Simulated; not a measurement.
**Band table of Sr2NCl**

```
Sr N Cl
1.0
     1.94430    1.12254    6.96590
    -1.94430    1.12254    6.96590
     0.00000   -2.24508    6.96590
Sr N Cl
2 1 1
Direct
  0.23080 0.23080 0.23080
  0.76920 0.76920 0.76920
  0.50000 0.50000 0.50000
  0.00000 0.00000 0.00000
```

Atoms are numbered in the order listed.

The cell is COD entry 1528370, as deposited and not checked against the literature; nothing was relaxed.

Level of theory: DFT, PBE, all-electron LAPW, scalar-relativistic.

Numerical set-up: a Γ-centred 8×8×8 k mesh, Fermi–Dirac smearing of 0.01 eV, basis error target 1 meV/atom, no spin polarisation.

Path points, in fractions of the reciprocal vectors: Γ (0.000, 0.000, 0.000), T (0.500, 0.500, 0.500), H2 (0.816, 0.184, 0.500), H0 (0.500, -0.184, 0.184), L (0.500, 0.000, 0.000), S0 (0.342, -0.342, 0.000), S2 (0.658, 0.000, 0.342), F (0.500, 0.000, 0.500). Levels in eV from the valence-band top; bands 25 to 44, counted from the lowest band of the run. The gap is 1.85 eV, direct at F (0.5, 0, 0.5).

```
# k(1/Å) point b25 b26 b27 b28 b29 b30 b31 b32 b33 b34 b35 b36 b37 b38 b39 b40 b41 b42 b43 b44
0.000 Γ -17.09 -15.77 -15.77 -15.76 -15.71 -15.68 -15.68 -10.42 -5.05 -3.92 -3.92 -0.89 -0.17 -0.17 2.08 3.57 4.31 4.31 5.14 5.56
0.056 - -17.09 -15.85 -15.77 -15.77 -15.68 -15.68 -15.63 -10.42 -5.05 -3.92 -3.92 -0.91 -0.17 -0.17 2.12 3.57 4.32 4.32 5.14 5.58
0.113 - -17.07 -15.96 -15.77 -15.77 -15.68 -15.68 -15.53 -10.43 -5.03 -3.92 -3.92 -0.97 -0.18 -0.18 2.23 3.55 4.36 4.36 5.13 5.66
0.169 - -17.04 -16.07 -15.77 -15.77 -15.68 -15.68 -15.44 -10.44 -5.02 -3.91 -3.91 -1.05 -0.20 -0.20 2.40 3.53 4.41 4.41 5.10 5.77
0.225 - -17.01 -16.18 -15.77 -15.77 -15.68 -15.68 -15.36 -10.45 -5.00 -3.91 -3.91 -1.15 -0.22 -0.22 2.60 3.53 4.49 4.49 5.06 5.69
0.282 - -16.97 -16.28 -15.77 -15.77 -15.68 -15.68 -15.30 -10.46 -4.97 -3.91 -3.91 -1.24 -0.24 -0.24 2.80 3.56 4.59 4.59 4.97 5.52
0.338 - -16.92 -16.37 -15.77 -15.77 -15.68 -15.68 -15.25 -10.47 -4.96 -3.90 -3.90 -1.31 -0.25 -0.25 2.95 3.66 4.68 4.68 4.83 5.39
0.395 - -16.88 -16.43 -15.77 -15.77 -15.68 -15.68 -15.22 -10.47 -4.94 -3.90 -3.90 -1.35 -0.26 -0.26 3.03 3.81 4.66 4.76 4.76 5.31
0.451 T -16.87 -16.46 -15.77 -15.77 -15.68 -15.68 -15.21 -10.47 -4.94 -3.90 -3.90 -1.37 -0.27 -0.27 3.05 3.90 4.56 4.79 4.79 5.29
0.579 - -16.86 -16.45 -15.79 -15.79 -15.70 -15.68 -15.22 -10.46 -4.94 -3.99 -3.92 -1.30 -0.28 -0.25 3.10 3.95 4.27 4.78 5.00 5.03
0.706 - -16.84 -16.43 -15.83 -15.81 -15.74 -15.69 -15.26 -10.42 -4.94 -4.20 -3.97 -1.10 -0.31 -0.21 3.15 3.99 4.01 4.55 5.09 5.20
0.834 - -16.82 -16.42 -15.91 -15.82 -15.77 -15.71 -15.32 -10.37 -4.92 -4.47 -4.05 -0.85 -0.39 -0.15 3.02 3.78 4.00 4.67 5.34 5.49
0.962 - -16.80 -16.41 -15.98 -15.82 -15.80 -15.74 -15.41 -10.32 -4.88 -4.73 -4.16 -0.60 -0.50 -0.11 2.85 3.49 4.24 4.99 5.54 5.83
1.089 - -16.78 -16.42 -16.04 -15.83 -15.81 -15.76 -15.51 -10.29 -4.94 -4.81 -4.31 -0.60 -0.41 -0.08 2.82 3.32 4.57 5.34 5.69 6.07
1.217 - -16.76 -16.42 -16.09 -15.84 -15.83 -15.77 -15.57 -10.27 -5.05 -4.75 -4.48 -0.64 -0.33 -0.05 2.94 3.29 4.86 5.51 5.84 6.12
1.345 - -16.72 -16.41 -16.15 -15.89 -15.85 -15.83 -15.54 -10.25 -5.07 -4.72 -4.67 -0.60 -0.32 -0.04 3.21 3.40 4.98 5.22 6.06 6.07
1.472 H2 -16.68 -16.38 -16.21 -15.96 -15.91 -15.81 -15.48 -10.24 -4.98 -4.85 -4.71 -0.48 -0.37 -0.05 3.54 3.63 4.66 4.89 5.98 6.31
1.512 - -16.68 -16.37 -16.21 -15.97 -15.92 -15.81 -15.47 -10.24 -4.97 -4.86 -4.71 -0.47 -0.38 -0.05 3.55 3.67 4.60 4.89 5.96 6.35
1.551 - -16.67 -16.37 -16.22 -15.97 -15.92 -15.81 -15.47 -10.24 -4.97 -4.88 -4.71 -0.46 -0.39 -0.05 3.55 3.72 4.54 4.89 5.92 6.42
1.591 - -16.67 -16.36 -16.22 -15.98 -15.92 -15.81 -15.47 -10.24 -4.96 -4.88 -4.71 -0.45 -0.40 -0.05 3.55 3.76 4.50 4.90 5.89 6.49
1.630 - -16.67 -16.36 -16.22 -15.98 -15.92 -15.81 -15.46 -10.24 -4.96 -4.89 -4.71 -0.44 -0.40 -0.05 3.55 3.77 4.48 4.90 5.88 6.53
1.670 - -16.67 -16.36 -16.22 -15.98 -15.92 -15.81 -15.47 -10.24 -4.96 -4.88 -4.71 -0.45 -0.40 -0.05 3.55 3.76 4.50 4.90 5.89 6.49
1.709 - -16.67 -16.37 -16.22 -15.97 -15.92 -15.81 -15.47 -10.24 -4.97 -4.88 -4.71 -0.46 -0.39 -0.05 3.55 3.72 4.54 4.89 5.92 6.42
1.749 - -16.68 -16.37 -16.21 -15.97 -15.92 -15.81 -15.47 -10.24 -4.97 -4.86 -4.71 -0.47 -0.38 -0.05 3.55 3.67 4.60 4.89 5.96 6.35
1.788 H0 -16.68 -16.38 -16.21 -15.96 -15.91 -15.81 -15.48 -10.24 -4.98 -4.85 -4.71 -0.48 -0.37 -0.05 3.54 3.63 4.66 4.89 5.98 6.31
1.862 - -16.66 -16.36 -16.22 -16.02 -15.92 -15.80 -15.45 -10.24 -4.95 -4.90 -4.72 -0.45 -0.39 -0.06 3.73 3.78 4.34 4.78 5.93 6.41
1.937 - -16.65 -16.38 -16.19 -16.07 -15.91 -15.80 -15.42 -10.24 -5.04 -4.78 -4.72 -0.54 -0.31 -0.06 3.73 3.91 4.27 4.65 5.85 6.45
2.011 - -16.64 -16.41 -16.15 -16.11 -15.89 -15.79 -15.41 -10.24 -5.11 -4.73 -4.66 -0.66 -0.23 -0.07 3.47 4.08 4.46 4.48 5.73 6.46
2.085 - -16.64 -16.44 -16.15 -16.09 -15.86 -15.80 -15.40 -10.25 -5.18 -4.73 -4.53 -0.78 -0.16 -0.07 3.21 4.24 4.26 4.77 5.60 6.46
2.160 - -16.65 -16.46 -16.17 -16.04 -15.82 -15.80 -15.40 -10.27 -5.23 -4.72 -4.40 -0.90 -0.11 -0.06 2.99 4.01 4.42 5.09 5.50 6.47
2.234 - -16.66 -16.48 -16.19 -15.99 -15.81 -15.78 -15.41 -10.28 -5.26 -4.72 -4.30 -0.99 -0.08 -0.06 2.82 3.82 4.57 5.43 5.44 6.47
2.308 - -16.66 -16.50 -16.21 -15.95 -15.82 -15.75 -15.42 -10.28 -5.29 -4.71 -4.23 -1.05 -0.06 -0.06 2.72 3.69 4.68 5.41 5.78 6.37
2.383 L -16.67 -16.50 -16.21 -15.93 -15.83 -15.73 -15.43 -10.29 -5.29 -4.71 -4.21 -1.08 -0.06 -0.06 2.69 3.64 4.72 5.40 6.02 6.21
2.501 - -16.67 -16.49 -16.22 -15.93 -15.82 -15.73 -15.42 -10.29 -5.25 -4.73 -4.20 -1.04 -0.09 -0.06 2.71 3.68 4.66 5.28 5.92 6.13
2.619 - -16.68 -16.45 -16.23 -15.91 -15.79 -15.72 -15.40 -10.29 -5.13 -4.77 -4.17 -0.95 -0.18 -0.07 2.78 3.78 4.53 5.05 5.67 5.96
2.737 - -16.74 -16.39 -16.18 -15.89 -15.76 -15.71 -15.38 -10.31 -4.95 -4.81 -4.12 -0.83 -0.33 -0.08 2.90 3.80 4.46 4.86 5.42 5.74
2.855 - -16.84 -16.30 -16.09 -15.86 -15.74 -15.70 -15.38 -10.34 -4.89 -4.67 -4.07 -0.72 -0.50 -0.10 3.10 3.57 4.50 4.79 5.20 5.45
2.973 - -16.94 -16.17 -15.99 -15.83 -15.72 -15.69 -15.40 -10.37 -4.94 -4.40 -4.01 -0.71 -0.55 -0.13 3.13 3.37 4.34 4.90 5.02 5.15
3.091 - -17.02 -16.01 -15.89 -15.80 -15.72 -15.69 -15.46 -10.40 -4.99 -4.15 -3.96 -0.81 -0.42 -0.15 2.66 3.67 4.04 4.64 4.99 5.43
3.209 - -17.08 -15.85 -15.82 -15.78 -15.73 -15.68 -15.56 -10.42 -5.03 -3.98 -3.93 -0.87 -0.26 -0.16 2.25 3.65 4.15 4.39 5.07 5.58
3.328 Γ -17.09 -15.77 -15.77 -15.76 -15.71 -15.68 -15.68 -10.42 -5.05 -3.92 -3.92 -0.89 -0.17 -0.17 2.08 3.57 4.31 4.31 5.14 5.56
3.466 - -17.07 -15.88 -15.83 -15.78 -15.74 -15.68 -15.55 -10.41 -5.03 -4.00 -3.93 -0.86 -0.28 -0.16 2.31 3.69 4.09 4.41 5.06 5.54
3.604 - -17.00 -16.07 -15.92 -15.81 -15.72 -15.69 -15.44 -10.39 -4.97 -4.23 -3.99 -0.77 -0.49 -0.15 2.85 3.71 4.01 4.70 5.01 5.18
3.742 - -16.89 -16.25 -16.02 -15.86 -15.73 -15.71 -15.38 -10.35 -4.90 -4.53 -4.07 -0.64 -0.63 -0.12 3.41 3.45 4.43 4.57 4.92 5.37
3.880 - -16.76 -16.38 -16.11 -15.94 -15.77 -15.72 -15.36 -10.31 -4.84 -4.81 -4.20 -0.68 -0.50 -0.09 3.30 3.96 4.21 4.77 4.91 5.91
4.018 - -16.67 -16.40 -16.17 -16.04 -15.82 -15.73 -15.36 -10.27 -5.02 -4.79 -4.37 -0.65 -0.38 -0.07 3.37 3.92 4.33 4.64 5.38 6.29
4.156 - -16.66 -16.31 -16.20 -16.15 -15.88 -15.75 -15.38 -10.25 -5.10 -4.75 -4.56 -0.58 -0.32 -0.06 3.63 3.77 4.38 4.59 5.78 6.29
4.295 - -16.65 -16.33 -16.21 -16.10 -15.92 -15.78 -15.41 -10.24 -5.05 -4.76 -4.73 -0.50 -0.34 -0.06 3.72 4.03 4.11 4.66 5.92 6.43
4.433 S0 -16.67 -16.36 -16.22 -15.98 -15.92 -15.81 -15.46 -10.24 -4.96 -4.89 -4.71 -0.44 -0.40 -0.05 3.55 3.77 4.48 4.90 5.88 6.53
4.471 - -16.67 -16.36 -16.22 -15.98 -15.92 -15.81 -15.46 -10.24 -4.95 -4.89 -4.71 -0.44 -0.41 -0.06 3.57 3.77 4.47 4.88 5.89 6.50
4.509 - -16.67 -16.37 -16.22 -15.99 -15.92 -15.81 -15.46 -10.24 -4.95 -4.90 -4.71 -0.44 -0.41 -0.06 3.60 3.75 4.46 4.86 5.91 6.44
4.547 - -16.67 -16.37 -16.22 -15.99 -15.92 -15.81 -15.46 -10.24 -4.94 -4.91 -4.71 -0.43 -0.41 -0.06 3.63 3.73 4.47 4.84 5.94 6.39
4.585 - -16.67 -16.37 -16.22 -15.99 -15.92 -15.81 -15.46 -10.24 -4.94 -4.91 -4.72 -0.43 -0.41 -0.06 3.64 3.72 4.47 4.83 5.95 6.37
4.623 - -16.67 -16.37 -16.22 -15.99 -15.92 -15.81 -15.46 -10.24 -4.94 -4.91 -4.71 -0.43 -0.41 -0.06 3.63 3.73 4.47 4.84 5.94 6.39
4.661 - -16.67 -16.37 -16.22 -15.99 -15.92 -15.81 -15.46 -10.24 -4.95 -4.90 -4.71 -0.44 -0.41 -0.06 3.60 3.75 4.46 4.86 5.91 6.44
4.699 - -16.67 -16.36 -16.22 -15.98 -15.92 -15.81 -15.46 -10.24 -4.95 -4.89 -4.71 -0.44 -0.41 -0.06 3.57 3.77 4.47 4.88 5.89 6.50
4.737 S2 -16.67 -16.36 -16.22 -15.98 -15.92 -15.81 -15.46 -10.24 -4.96 -4.89 -4.71 -0.44 -0.40 -0.05 3.55 3.77 4.48 4.90 5.88 6.53
4.801 - -16.70 -16.34 -16.23 -15.93 -15.91 -15.82 -15.49 -10.24 -5.04 -4.78 -4.71 -0.50 -0.35 -0.05 3.24 3.82 4.65 5.10 5.85 6.53
4.865 - -16.74 -16.29 -16.25 -15.90 -15.88 -15.82 -15.53 -10.24 -5.12 -4.72 -4.67 -0.57 -0.30 -0.04 2.93 3.87 4.80 5.34 5.79 6.52
4.929 - -16.78 -16.26 -16.23 -15.89 -15.85 -15.80 -15.56 -10.25 -5.19 -4.72 -4.56 -0.63 -0.24 -0.03 2.64 3.93 4.93 5.60 5.69 6.54
4.993 - -16.82 -16.27 -16.17 -15.90 -15.82 -15.78 -15.60 -10.25 -5.25 -4.73 -4.45 -0.68 -0.17 -0.03 2.38 3.99 5.06 5.57 5.86 6.58
5.056 - -16.85 -16.29 -16.10 -15.90 -15.80 -15.76 -15.65 -10.25 -5.30 -4.74 -4.36 -0.72 -0.11 -0.02 2.16 4.02 5.18 5.45 6.09 6.64
5.120 - -16.87 -16.30 -16.03 -15.91 -15.78 -15.74 -15.69 -10.26 -5.34 -4.74 -4.29 -0.76 -0.05 -0.02 1.99 4.05 5.30 5.37 6.23 6.74
5.184 - -16.89 -16.30 -15.97 -15.91 -15.79 -15.73 -15.73 -10.26 -5.36 -4.75 -4.24 -0.78 -0.02 -0.01 1.89 4.05 5.32 5.40 6.26 6.82
5.248 F -16.89 -16.30 -15.94 -15.91 -15.80 -15.73 -15.72 -10.26 -5.37 -4.75 -4.23 -0.78 -0.02 0.00 1.85 4.05 5.31 5.44 6.26 6.83
```

The run behind this (4 atoms in its input) needed 76 s (wall time) on one thread (processor not recorded). The program was a development build.
